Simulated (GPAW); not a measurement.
A run of GPAW 26.7.0 is set up as follows.

The input run.py:

```python
from ase import Atoms
from ase.dft.bandgap import bandgap
from ase.io import write
from ase.units import Bohr, GPa
from gpaw import GPAW, PW
from gpaw.elf import elf_from_dft_calculation

atoms = Atoms(['Ge', 'Mg', 'Mg'],
              cell=[[0.0, 3.189, 3.189],
                    [3.189, 0.0, 3.189],
                    [3.189, 3.189, 0.0]],
              scaled_positions=[[0.0, 0.0, 0.0],
                                [0.75, 0.75, 0.75],
                                [0.25, 0.25, 0.25]],
              pbc=True)

calc = GPAW(mode=PW(800),
            xc='PBE',
            kpts={'size': (7, 7, 7), 'gamma': True},
            occupations={'name': 'fermi-dirac', 'width': 0.05},
            nbands=22,
            convergence={'density': 1e-05, 'energy': 1e-05},
            maxiter=150,
            txt='gpaw.txt')
atoms.calc = calc
energy = atoms.get_potential_energy()
forces = atoms.get_forces()
stress = atoms.get_stress()
calc.write('gs.gpw')
write('result.traj', atoms)
print(f'Energy: {energy:.6f} eV')
print('Forces (eV/A):')
print(forces.round(4))
print('Stress (GPa):', (stress / GPa).round(3))
print('Fermi level:', round(calc.get_fermi_level(), 4), 'eV')
print(f'Gap: {bandgap(calc)[0]:.4f} eV, direct: {bandgap(calc, direct=True)[0]:.4f} eV')

# fields on the real-space grid
write('density.cube', atoms, data=calc.get_pseudo_density() * Bohr**3)
write('potential.cube', atoms, data=calc.get_electrostatic_potential())
write('elf.cube', atoms, data=elf_from_dft_calculation(calc).data)
```

Potentials or basis: GPAW PAW data sets (gpaw-data 1.2.1), pw.

Run with:

```console
$ OMP_NUM_THREADS=1 python run.py
```

Q: What does it give for the band gap on the k mesh?

A: 0.27 eV, indirect (least direct gap 1.08 eV).

Q: Predict the pressure.

A: 1.1 GPa.

Caveat: an odd mesh through Γ misses points on the zone boundary, where band edges often lie.

Timing: the PBE single point behind this (3 atoms in its input) took 25 s of wall time on one thread of Arm Neoverse V2. The host was shared with other jobs, which can slow a run.
